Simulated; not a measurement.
## CoO: the effect of functional

CoO:

```
Co O
1.0
     1.51544    0.87494    2.45609
    -1.51544    0.87494    2.45609
     0.00000   -1.74988    2.45609
Co O
1 1
Direct
  0.00000 0.00000 0.00000
  0.50000 0.50000 0.50000
```

The cell is a database's computed one.

The cell isn't the ideal one: volume scaled by 1.02.

Alike in all runs:

```yaml
Program: an electronic-structure code
Task: single point
Potentials_or_basis: all-electron LAPW, scalar-relativistic
Cutoff: 357 eV (chosen from the basis error)
Basis_error_allowed: 0.001 eV/atom
k_mesh: 11 × 11 × 11
Occupations: fermi-dirac, width 0.05 eV
Spin: collinear spin, ferromagnetic start
Starting_moments: "[2.0, 0.0] μB"
```

| functional | gap on the mesh (eV) | pressure (GPa) | moment (μB) |
| --- | --- | --- | --- |
| LDA | none | -20.4 | 2.90 |
| PBEsol | ? | ? | ? |
| r2SCAN | 0.57 | -3.5 | 3.00 |

Question: What does the run with functional PBEsol give?

Answer: gap on the mesh none; pressure -12.2 GPa; moment 2.97 μB.

Caveats: a cell with one magnetic atom can't hold antiferromagnetic order, which such compounds often take; semilocal functionals often make such compounds metallic where correlation or magnetic order opens a gap, which also shifts bond lengths (some runs); an odd mesh through Γ misses points on the zone boundary, where band edges often lie (some runs).

A gap of «none» marks a metal or a gap under the smearing width.

Wall time of the runs with 2 atoms in the input: PBEsol single point, 35 s; LDA single point, 38 s; r2SCAN single point, 68 s. They ran on 2 threads of AMD EPYC 7R43 (Zen 3). Launch command: `dft run input.yaml --threads 2 --pin off --max-ram 6144MiB --backend cpu --events-out ev --progress --plain --runs-dir out`. This isn't a like-for-like benchmark. The hosts were shared, and the program was a development build.
